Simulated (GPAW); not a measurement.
Runs of GPAW 26.7.0 on Ge. It takes space group Fd-3m (No. 227, cubic). The conventional cell has a = 5.658 Å, b = 5.658 Å, c = 5.658 Å, α = 90.00°, β = 90.00°, γ = 90.00°. Ge (site symmetry -43m) is surrounded by 4 Ge at 2.45 Å. 

```csv
task,level,potentials or basis,cell,k mesh,cutoff (eV),smearing,response ecut,response k mesh,response bands,kernels,coarser k mesh,gap on the mesh (eV),pressure (GPa),relaxed volume (Å³/atom)
dielectric tensor,LDA,"the program's PAW data sets (release 1.2.1) made for this functional, pw",as given,7 × 7 × 7,450,fermi-dirac 0.001 eV,80 eV,21 × 21 × 21,24,["RPA"],21 × 21 × 21,none,-,-
relaxation of cell and atoms,PBEsol+D4,"PAW data sets generated in the run's folder for this functional, pw",relaxed,8 × 8 × 8,600,fermi-dirac 0.05 eV,-,-,-,-,-,0.08,0.0,(a)
dielectric tensor,AM05,"PAW data sets generated in the run's folder for this functional, pw",as given,7 × 7 × 7,450,fermi-dirac 0.001 eV,80 eV,21 × 21 × 21,24,["RPA"],21 × 21 × 21,0.08,-,-
dielectric tensor,RPBE,"the program's PAW data sets (release 1.2.1) made for this functional, pw",as given,7 × 7 × 7,450,fermi-dirac 0.001 eV,80 eV,21 × 21 × 21,24,["RPA"],21 × 21 × 21,0.20,-,-
relaxation of cell and atoms,PBEsol,"PAW data sets generated in the run's folder for this functional, pw",relaxed,8 × 8 × 8,600,fermi-dirac 0.05 eV,-,-,-,-,-,none,0.0,22.95
```

Alike in all rows: no spin polarisation.

Task: Estimate the missing entries.

Result: (a) 22.55.

Caveats: the long-wavelength limit can be off by a per cent or two (some runs); the real-space grid changes only in steps as the cell moves (some runs); the gap is small at this level, which inflates the dielectric constant (some runs); an odd mesh through Γ misses points on the zone boundary, where band edges often lie (some runs).

A k mesh can miss the band edges, and the runs leave out spin-orbit coupling on Ge.

A gap of «none» marks a metal or a gap under the smearing width.

Runs at the PBE level aren't shown here.

Cost: 5 timed runs behind this (inputs of 2 atoms) took 46 s to 3 min of wall time each (median 90 s), on one thread of Arm Neoverse V2 or Intel Xeon at 2.5 GHz (Skylake/Cascade Lake). Of these: PBEsol+D4 cell relaxation, 46 s; PBEsol cell relaxation, 59 s. The times give a sense of scale, and aren't a controlled comparison. The hosts were shared with other jobs.
